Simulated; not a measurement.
A 4-atom cell of ZnSnP₂ (P-4m2) from a materials database, relaxed with r2SCAN in a plane-wave code. The symmetry is P-4m2 (No. 115, tetragonal); a = 4.005 Å, c = 5.630 Å in the conventional setting, 22.58 Å³ an atom. Zn is surrounded by 4 P at 2.38 Å; Sn is surrounded by 4 P at 2.52 Å; P is surrounded by 2 Zn at 2.38 Å and 2 Sn at 2.52 Å.

The axes x, y and z are those of this cell:
```
CELL_PARAMETERS angstrom
4.00522 0.00000 0.00000
0.00000 4.00522 0.00000
0.00000 0.00000 5.62996
ATOMIC_POSITIONS crystal
Zn 0.00000 0.00000 0.00000
Sn 0.50000 0.50000 0.50000
P 0.00000 0.50000 0.22692
P 0.50000 0.00000 0.77308
```

Unstrained: PBE gives an indirect gap of 0.562 eV, from Γ to R; the least direct gap is 0.569 eV at Γ. Least and direct gap differ so little that the kind isn't settled. A second conduction valley, at Γ, lies only 7 meV higher, so their order isn't settled. r2SCAN gives an indirect gap of 0.859 eV, from Γ to R; the least direct gap is 0.926 eV at Γ. The HSE06 gap is indirect, 1.313 eV (Γ to R), below the direct gap of 1.372 eV at Γ. Meshes: PBE 6×6×4, r2SCAN 6×6×4, HSE06 4×4×4. Strains are changes of length per length, and xy shears are angles. After each strain the atoms were relaxed again with r2SCAN within the symmetry that the strain leaves, so tilts or polar shifts that break it weren't tested; points keep the names that they have in the unstrained zone. No spin polarisation and no zero-point or thermal motion.

Task: Estimate what xy shear, engineering strain (angle) -4.11 % does to the gap.

Result: PBE: the gap goes from 0.562 to 0.449 eV (-0.113 eV); with r2SCAN the top three valence levels at Γ, grouped 2+1 from the top over 86 meV, become 1+1+1 over 219 meV. r2SCAN: the gap goes from 0.859 to 0.739 eV (-0.120 eV). HSE06: the gap goes from 1.313 to 1.190 eV (-0.123 eV). The r2SCAN energy rises by 3.5 meV an atom.

Task: Estimate what isotropic -0.41 % on every length does to the gap.

Result: PBE: the gap goes from 0.562 to 0.590 eV (+0.028 eV). r2SCAN: the gap goes from 0.859 to 0.891 eV (+0.032 eV). HSE06: the gap goes from 1.313 to 1.346 eV (+0.033 eV). The r2SCAN energy rises by 0.8 meV an atom.

No spin-orbit coupling is included; it can move band edges with weight on the heavy atoms by tenths of an eV.

The meshes of the hybrids are coarse, so their gaps aren't converged to the digits shown.

The splittings at Γ are without spin-orbit coupling, which regroups them where it is of like size or larger.

Wall times with 4 atoms in the input: PBE single point (3 runs), 1.5 to 2.5 s each; r2SCAN single point (3 runs), 3.4 to 5.3 s each; HSE06 single point (3 runs), 35 to 47 s each. They ran on 4 threads of AMD EPYC 7R43 (Zen 3) or Intel Xeon Platinum 8488C (Sapphire Rapids). Launch command: `dft run input.yaml --threads 4 --pin off --max-ram 5529MiB --backend cpu --events-out ev --progress --plain --runs-dir out`. This isn't a like-for-like benchmark. The hosts were shared with other jobs. The program was a development build.
